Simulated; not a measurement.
Set up this calculation, as the native input.

| Quantity | Value |
| --- | --- |
| Task | relaxation of cell and atoms |
| Functional | revPBE |
| Dispersion | D4 |
| Potentials or basis | built-in PAW |
| Cutoff | 420 eV (not typed: the program's choice for these potentials) |
| k mesh | 9 × 9 × 9 |
| Occupations | fermi-dirac, width 0.05 eV |
| Spin | collinear spin, ferromagnetic start |
| Starting moments | [7.0, 0.0, 0.0, 0.0, 1.0] μB |

Crystal: EuNiGe3.

```xyz
5
Lattice="-2.1658 2.1658 4.9065 2.1658 -2.1658 4.9065 2.1658 2.1658 -4.9065" Properties=species:S:1:pos:R:3 pbc="T T T"
Eu    0.0000    0.0000    0.0160
Ge    0.0000    0.0000    5.7228
Ge    0.0000    2.1658    2.4275
Ge    2.1658    0.0000    2.4275
Ni    0.0000    0.0000    3.3947
```

The cell is a database's computed one.

These files were run (other wordings do the same):

input.yaml

```yaml
crystal:
  lattice:
    - [-2.16576158, 2.16576158, 4.90647987]
    - [2.16576158, -2.16576158, 4.90647987]
    - [2.16576158, 2.16576158, -4.90647987]
  atoms:
    - { symbol: Eu, position: [0.00163299, 0.00163299, 0.0], spin: 7.0 }
    - { symbol: Ge, position: [0.58318451, 0.58318451, 0.0] }
    - { symbol: Ge, position: [0.74737291, 0.24737291, 0.5] }
    - { symbol: Ge, position: [0.24737291, 0.74737291, 0.5] }
    - { symbol: Ni, position: [0.34593768, 0.34593768, 0.0], spin: 1.0 }
hamiltonian:
  xc: revpbe
  pseudopotentials: { kind: paw }
  dispersion: d4
magnetization:
  spin_polarized: true
kpoints:
  mp_grid: { grid: [9, 9, 9] }
scf:
  occupations: { method: fermi_dirac, width: 0.05 }
output:
  forces: true
  stress: true
  write_density: true
  write_potential: true
  elf: true
  volumetric_format: npy
relax:
  f_tol: 0.01
  max_steps: 40
  cell: { stress_tol: 0.05 }
```

Potentials or basis: built-in PAW.

The run is started by

```bash
$ dft run input.yaml --threads 2 --pin off --max-ram 5632MiB --backend cpu --events-out ev --progress --plain --runs-dir out
```

It gave:

The relaxed volume is 18.20 Å³/atom and the relaxed cell is a = 5.772 Å, b = 5.772 Å, c = 5.772 Å, α = 136.18°, β = 136.18°, γ = 63.71°. The space group after relaxing (to 0.05 Å) is I4mm (No. 107), the energy gained by relaxing is 0.8 meV/atom and the ionic steps are 5. The pressure after relaxing is 0.0 GPa and the band gap on the k mesh is none (metal or under the smearing width). The net moment is 6.76 μB per cell. The absolute moment is 6.97 μB per cell and the site moments are Eu +6.68; Ge -0.01; Ni -0.02 μB.

Caveat: the plane-wave basis is chosen anew once the cell has moved, so the energies of steps on either side of that aren't comparable; spin-orbit coupling is left out, which moves the levels of the heavy elements; without U or exact exchange the f levels are misplaced, which can close gaps and shift moments and volumes; pairwise dispersion overbinds metals, which lowers pressure and volume; the PAW data sets come from PBE, with cores solved anew for the run's functional, which leaves a small shift of forces and pressure.

Run time: 2.3 min on 2 threads of Intel(R) Xeon(R) 6975P-C (Granite Rapids), on a shared host, peak memory 0.83 GiB.
